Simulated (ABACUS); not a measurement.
# MgCo3C under changes of volume

One of the cells (10.652 Å³/atom); the others are scaled copies at fixed shape and fractional positions:

```
Co Mg C
1.0
     3.76239    0.00000    0.00000
     0.00000    3.76239    0.00000
     0.00000    0.00000    3.76239
Co Mg C
3 1 1
Direct
  0.50000 0.50000 0.00000
  0.50000 0.00000 0.50000
  0.00000 0.50000 0.50000
  0.00000 0.00000 0.00000
  0.50000 0.50000 0.50000
```

The cell comes from a database or a generator and needn't be the stable form of this composition.

```yaml
Program: ABACUS 3.10.1
Functional: PBE
Potentials_or_basis: PseudoDojo NC SR 0.4.1 PBE standard
Cutoff: 1320 eV
Density_cutoff: 5279 eV
Basis: plane waves
k_mesh: 7 × 7 × 7
Occupations: fermi-dirac, width 0.05 eV
Spin: collinear spin, ferromagnetic start
Starting_moments: "[2.0, 2.0, 2.0, 0.0, 0.0] μB"
```

```tsv
volume (Å³/atom)	energy over the lowest point (meV/atom)	pressure (GPa)	moment (μB per cell)
10.013	34.09	16.2	1.05
10.226	16.19	10.8	1.06
10.439	5.05	6.0	1.07
10.652	0.00	1.7	1.08
10.865	0.40	-2.2	1.09
11.078	?	?	?
11.291	15.40	-8.8	1.12
```

What does the run at 11.078 Å³/atom give?

Energy over the lowest point 5.71 meV/atom; pressure -5.7 GPa; moment 1.11 μB per cell.

Worked out: A Birch-Murnaghan fit of order 3 (a polynomial in V^(-2/3)) to the other rows has its minimum at 10.74 Å³/atom with B0 = V·E''(V) = 198 GPa and B' = 4.4. It gives 5.70 meV/atom at 11.078 Å³/atom, against the run's 5.71, and -dE/dV = -5.7 GPa, against -5.7. A straight line through the other rows of the moment, of slope 0.0537 μB per Å³/atom, gives 1.10 μB, against the run's 1.11.

Energies are extrapolated to zero smearing.

Cost: 7 timed runs behind this (PBE equation of state; inputs of 5 atoms) took 53 to 84 s of wall time each (median 62 s), on 4 MPI ranks of Intel Xeon Platinum 8488C (Sapphire Rapids). Launch command: `OMP_NUM_THREADS=1 mpirun -np 4 abacus > log`. The hosts were shared with other jobs.
